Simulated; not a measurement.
Here is an unrelaxed guess for GeS.

```cif
data_structure
_symmetry_space_group_name_H-M 'P 1'
_symmetry_Int_Tables_number 1
_cell_length_a 3.9969
_cell_length_b 3.9969
_cell_length_c 3.9969
_cell_angle_alpha 121.205
_cell_angle_beta 121.205
_cell_angle_gamma 87.926
_cell_volume 44.30
loop_
_atom_site_label
_atom_site_type_symbol
_atom_site_fract_x
_atom_site_fract_y
_atom_site_fract_z
_atom_site_occupancy
Ge1 Ge 0.00000 0.00000 0.00000 1
S1 S 0.50000 0.50000 0.00000 1
```

The calculation used DFT PBE, scalar-relativistic, plane waves, PAW. Settings: cutoff 420 eV, Γ-centred mesh 6×6×6 on the computed 2-atom cell, Gaussian smearing of 0.10 eV; no spin polarisation.

Energies over the elements count from the elements' standard structures at the same level, with no fitted energy shifts.

Problem. How far from equilibrium is it?

Solution. The pressure is -5.0 GPa (the mean over three directions, positive in compression), the largest force is 0.00 eV/Å (symmetry fixes the atoms), and the energy is −0.17 eV/atom against the elements. The shortest distance is 2.77 Å.

Problem. Is it a good guess?

Solution. A fair one: relaxing gains about 0.04 eV/atom in 8 ionic steps and ends at −0.214 eV/atom on the finer mesh. The symmetry goes from I4/mmm (No. 139) to Fm-3m (No. 225). The end has the rock salt type. The volume per atom shrinks by 9.3 %, from 22.1 to 20.1 Å³. The shortest distance goes from 2.77 Å (Ge–S) to 2.72 Å (Ge–S). Conventional cell: a = 5.436 Å. Ge is surrounded by 6 S at 2.72 Å; S has 6 Ge at 2.72 Å.

The last run used a 12×12×12 mesh for its 2-atom cell and Gaussian smearing of 0.01 eV. The reference form of S is held partly by dispersion forces, which this level lacks. The relaxation can't lower the symmetry of the start, and the grade says only how near the guess is to its own end. Symmetry constrained the relaxation, so the result can be a saddle point. Another cell of GeS relaxed alike, in Pnma (a cell as deposited in COD), lies 56 meV/atom lower, so this cell isn't the stable form at this level.

Wall-clock times, where recorded: PBE single point (2 atoms), 0.44 s; PBE cell relaxation (3 runs, 2 to 8 atoms), 2.2 to 17 s each. They ran on one thread of AMD EPYC 9R45 (Zen 5). Launch command: `dft run input.yaml --threads 1 --pin off --max-ram 2560MiB --backend cpu --events-out ev --progress --plain --runs-dir out`. Each time covers all that its run computed. The hosts were shared, so the times are rough. The program was a development build.
